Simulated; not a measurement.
**GeS2: field gradients at two levels of theory**

Cell: an entry of the Crystallography Open Database (COD), ions relaxed with PBE at fixed cell.

Space group Fdd2 (No. 43); a = 11.6600, b = 22.3400, c = 6.8600 Å.

```csv
site,Wyckoff,site symmetry,x,y,z
Ge1,8a,..2,0.0000,0.0000,0.9940
Ge3,16b,1,0.6230,0.8611,0.5126
S7,16b,1,0.5470,0.4246,0.7935
S11,16b,1,0.6629,0.5186,0.1576
S15,16b,1,0.5586,0.3718,0.3173
```

One atom of each set is listed; the run and its k-mesh use a cell of 18 atoms with edges of 11.68, 6.76, 12.60 Å.

First run. The numbers come from a DFT calculation (PBE, plane waves and PAW, scalar-relativistic, 420 eV cutoff, Γ-centred 6×6×6 k-points, Fermi–Dirac smearing 0.02 eV).

| site | V_zz (10²¹ V/m²) | η |
| --- | --- | --- |
| Ge1 | -2.23 | 0.04 |
| Ge3 | -1.51 | 0.24 |
| S7 | -18.94 | 0.41 |
| S11 | -20.2 | 0.42 |
| S15 | -19.29 | 0.36 |

Second run. The same atoms and settings, except that the functional is PBEsol.

**Question.** What does the second run give?

**Answer.** 

| site | V_zz | η | change of V_zz |
| --- | --- | --- | --- |
| Ge1 | -2.24 | 0.01 | -0.01 |
| Ge3 | -1.52 | 0.24 | -0.01 |
| S7 | -18.61 | 0.41 | +0.33 |
| S11 | -20.0 | 0.42 | +0.23 |
| S15 | -19.00 | 0.37 | +0.29 |

The largest change of V_zz is on S7, from -18.94 to -18.61. In per cent, |V_zz| changes by 0 to +1 on Ge, -2 to -1 on S (all sites that start above 0.5).

The database positions were far from equilibrium, so the relaxed structure may not be the compound's real one.

Time and hardware: of two timed runs behind this (inputs of 18 atoms), the shorter needed 49 s of wall time and the longer 3.2 min, on 4 threads of Intel Xeon Platinum 8488C (Sapphire Rapids). Launch command: `dft run input.yaml --threads 4 --pin off --max-ram 8192MiB --backend cpu --events-out ev --progress --plain --runs-dir out`. The hosts were shared, and the program was a development build.
